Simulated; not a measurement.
# YbAg (CsCl-type structure)

**The experiment.** The Crystallography Open Database holds a cell as deposited of cubic YbAg (space group Pm-3m), temperature not stated (1966, doi:10.1107/S0365110X6600402X): a = 3.679 Å, 24.89 Å³/atom.

Method: r²SCAN, scalar-relativistic; no spin polarisation; PAW, 500 eV, 10×10×10 k-mesh, Gaussian smearing of 0.05 eV; PAW files: the program's generated set soft_2.

```yaml
crystal:
  lattice:
    - [3.61561, 0.00000, 0.00000]
    - [0.00000, 3.61561, 0.00000]
    - [0.00000, 0.00000, 3.61561]
  atoms:
    - { symbol: Yb, position: [0.00000, 0.00000, 0.00000] }
    - { symbol: Ag, position: [0.50000, 0.50000, 0.50000] }
```

The start was a prototype's sites filled with these elements; the Crystallography Open Database holds the compound in this structure.

The cell above was scaled in volume, its shape and atoms being fixed by the lattice's symmetry. Energies are counted from the cell above.

```json
{"V (Å³/atom)": "22.69", "ΔE (meV/atom)": "7.1", "P (GPa)": "2.5"}
{"V (Å³/atom)": "23.16", "ΔE (meV/atom)": "1.7", "P (GPa)": "1.2"}
{"V (Å³/atom)": "23.63", "ΔE (meV/atom)": "0.0", "P (GPa)": "0.0"}
{"V (Å³/atom)": "24.11", "ΔE (meV/atom)": "1.5", "P (GPa)": "-1.0"}
{"V (Å³/atom)": "24.58", "ΔE (meV/atom)": "6.0", "P (GPa)": "-1.9"}
{"V (Å³/atom)": "25.29", "ΔE (meV/atom)": "17.3", "P (GPa)": "-3.1"}
```

(1) What do the points give for the equilibrium volume, the bulk modulus and its pressure derivative (third-order Birch–Murnaghan)?

Answer:

(1) V0 = 23.64 Å³/atom, B0 = 55 GPa, B0′ = 4.9.

B0·V0 = 54.9 GPa × 23.64 Å³ = 8.09 eV/atom sets the scale: near the minimum ΔE ≈ ½ B0 V0 x², with x = V/V0 − 1, and a pressure of 0.5 GPa squeezes the volume by about 1 %. At the ends of the curve: x = −4.0 % predicts 6.5 meV/atom and the run gives 7.1; x = +7.0 % predicts 19.7 meV/atom and the run gives 17.3. The lopsidedness is anharmonic: atoms resist being pushed together more than being pulled apart.

**Against experiment.** r²SCAN gives 3.616 Å and 23.63 Å³/atom, −5.1 % in volume (−1.7 % in length) from the database's cell. The static lattice lacks zero-point motion and thermal expansion, roughly 1.0 to 2.4 % in volume at 300 K (room temperature assumed) by Grüneisen's rule, γ·3k_BT/(B0·V0) with γ of 1 to 2.5; that is too little for this miss.

Without a U the 4f levels of Yb lie too near the Fermi level, so their share of the states there, and what hangs on it, is overstated. Spin–orbit coupling, which matters for such heavy elements, is left out. Spin polarisation wasn't allowed in this run, so with an open shell this may not be the ground state. The run is a metal.

Cost: 6 of the runs behind this (r2SCAN single point; inputs of 2 atoms) took 6.6 to 21 s of wall time each (median 7.3 s), on 2 threads of Arm Neoverse V2. Launch command: `dft run input.yaml --threads 2 --pin off --max-ram 2662MiB --backend cpu --events-out ev --progress --plain --runs-dir out`. The hosts were shared with other jobs. The program was a development build.
